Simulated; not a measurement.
## Au: the effect of target pressure

Au:

```xyz
2
Lattice="2.9000 0.0000 0.0000 -1.4500 2.5115 0.0000 0.0000 0.0000 4.8800" Properties=species:S:1:pos:R:3 pbc="T T T"
Au    1.4500    0.8372    1.2200
Au    0.0000    1.6743    3.6600
```

This isn't the form of Au at room conditions, which is fcc.

Alike in all runs:

```yaml
Program: an electronic-structure code
Task: relaxation of cell and atoms
Functional: PBEsol
Potentials_or_basis: built-in PAW
Cutoff: "420 eV (not typed: the program's choice for these potentials)"
k_mesh: 11 × 11 × 6
Occupations: fermi-dirac, width 0.05 eV
Spin: no spin polarisation
```

Each run relaxes the cell or the atoms first.

One run gave: relaxed volume 16.83 Å³/atom. Which target pressure did it use?
A. 5 GPa
B. 0 GPa
C. 10 GPa
D. 20 GPa
E. 2 GPa

E.

```csv
target pressure,relaxed volume (Å³/atom)
0 GPa,17.02
2 GPa,16.83
5 GPa,16.57
10 GPa,16.19
20 GPa,15.56
30 GPa,15.06
```

Caveats: the plane-wave basis is chosen anew once the cell has moved, so the energies of steps on either side of that aren't comparable; the PAW data sets come from PBE, with cores solved anew for the run's functional, which leaves a small shift of forces and pressure; the volume moved by over 15 % (some runs).

Runs at the PBE level aren't shown here.

Run times: 6 timed runs behind this (PBEsol cell relaxation; inputs of 2 atoms) needed 8.2 to 9.6 s of wall time each (median 9.1 s), on 2 threads of Arm Neoverse V2. Launch command: `dft run input.yaml --threads 2 --pin off --max-ram 5632MiB --backend cpu --events-out ev --progress --plain --runs-dir out`. The hosts were shared, and the program was a development build.
